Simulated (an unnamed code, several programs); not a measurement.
CsCaBr3 (Pm-3m) from a database of computed structures, relaxed with PBE in the unnamed code (plane waves, PAW): it is cubic, Pm-3m (No. 221); conventional cell a = 5.766 Å, 38.34 Å³ an atom. Around Cs lie 12 Br at 4.08 Å; around Ca lie 6 Br at 2.88 Å; around Br lie 2 Ca at 2.88 Å and 4 Cs at 4.08 Å. The cell was then scaled with its shape and fractional coordinates held. No spin polarisation and no zero-point or thermal motion.

```csv
V (Å³/atom),E (meV/atom)
36.037,9.66
37.187,2.33
38.337,0.00
40.637,7.38
```

**Question.** Pass a cubic E = c₀ + c₁u + c₂u² + c₃u³, with u = V − 38.049 Å³, through these points.

**Answer.** c₀ = 0.15, c₁ = -1.015, c₂ = 1.681, c₃ = -0.0811 (meV and Å³).

**Question.** Where is the minimum, and what bulk modulus follows?

**Answer.** dE/du = 0 at u = +0.309, so V₀ = 38.36 Å³. B = V₀ d²E/dV² = 38.36 × (2c₂ + 6c₃u) = 38.36 × 3.211 = 123 meV/Å³, and 1 meV/Å³ is 0.16022 GPa: 20 GPa. A third-order Birch-Murnaghan fit to all five points gives 38.36 Å³ and 20 GPa.

**Question.** Predict the energy and the pressure at the withheld volume, 39.487 Å³.

**Answer.** With u = +1.438: E ≈ 1.93 meV and P = −dE/dV ≈ -0.53 GPa. The run gives 1.90 meV and, from its stress, -0.53 GPa.

Run times: 5 of the runs behind this (PBE single point; inputs of 5 atoms) took 2 to 2.2 s of wall time each (median 2 s), on 2 threads of Arm Neoverse V1. Launch command: `dft run input.yaml --threads 2 --pin off --max-ram 3686MiB --backend cpu --events-out ev --progress --plain --runs-dir out`. The hosts were shared, and the unnamed code was a development build.
